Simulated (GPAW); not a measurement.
LiCl:

```
Cl Li
1.0
     0.00000    2.56477    2.56477
     2.56477    0.00000    2.56477
     2.56477    2.56477    0.00000
Cl Li
1 1
Direct
  0.50000 0.50000 0.50000
  0.00000 0.00000 0.00000
```

- Program: GPAW 26.7.0
- Task: relaxation of cell and atoms
- Functional: PBEsol
- Dispersion: D3(BJ)+ATM
- Potentials or basis: PAW data sets generated in the run's folder for this functional
- Cutoff: 800 eV
- Basis: pw
- k mesh: 9 × 9 × 9
- Occupations: fermi-dirac, width 0.05 eV
- Spin: no spin polarisation

At the start: pressure -2.7 GPa; volume 16.87 Å³/atom.

Question: How do energy, volume and symmetry change on relaxing?

Answer: Over 4 steps the energy falls by 11.7 meV/atom and the volume is 15.56 Å³/atom (-7.8 %); space group Fm-3m (No. 225, to 0.05 Å).

The path:
```tsv
step	energy change (eV)	largest force (eV/Å)	pressure (GPa)	volume (Å³)
1	0.0000	0.0000	-2.68	33.74
2	-0.0033	0.0000	-2.52	33.54
3	-0.0231	0.0000	0.32	30.84
4	-0.0234	0.0000	-0.03	31.12
```

Final structure:
```xyz
2
Lattice="0.0000 2.4964 2.4964 2.4964 0.0000 2.4964 2.4964 2.4964 0.0000" Properties=species:S:1:pos:R:3 pbc="T T T"
Cl    2.4964    2.4964    2.4964
Li    0.0000    0.0000    0.0000
```

Caveat: the real-space grid changes only in steps as the cell moves.

Timing: the GPAW run behind this (2 atoms in its input) took 25 s of wall time on one thread of Intel Xeon 6975P-C (Granite Rapids). The host was shared with other jobs.
